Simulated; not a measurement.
Runs of the program on MnPt3. It takes space group Pm-3m (No. 221, cubic). The conventional cell has a = 3.900 Å, b = 3.900 Å, c = 3.900 Å, α = 90.00°, β = 90.00°, γ = 90.00°. Around Pt (site symmetry 4/mmm) lie 8 Pt at 2.76 Å and 4 Mn at 2.76 Å. Around Mn (site symmetry m-3m) lie 12 Pt at 2.76 Å.

| fixed moment (μB) | pressure (GPa) | moment (μB) |
| --- | --- | --- |
| 6.0 | 0.0 | 6.00 |
| 8.0 | (a) | 8.00 |
| 1.0 | -11.3 | 1.00 |
| 3.0 | (b) | 3.00 |
| 5.0 | -3.7 | 5.00 |

Alike in all rows: task single point; level PBEsol; potentials or basis built-in PAW; spin collinear, ferromagnetic start; cell as given; k mesh 6 × 6 × 6; cutoff (eV) 420; smearing fermi-dirac 0.05 eV.

Problem. Fill in the values left out.

Solution. (a) 10.8; (b) -4.8.

Caveats: the total moment is fixed, so each spin has its own Fermi level; the PAW data sets come from PBE, with cores solved anew for the run's functional, which leaves a small shift of forces and pressure; the thresholds are loose for stress.

Run times: 5 timed runs behind this (PBEsol single point; inputs of 4 atoms) took 8.8 to 15 s of wall time each (median 9.2 s), on 2 threads of Intel Xeon at 2.5 GHz (Skylake/Cascade Lake). The hosts were shared, so the times are rough. The program was a development build.
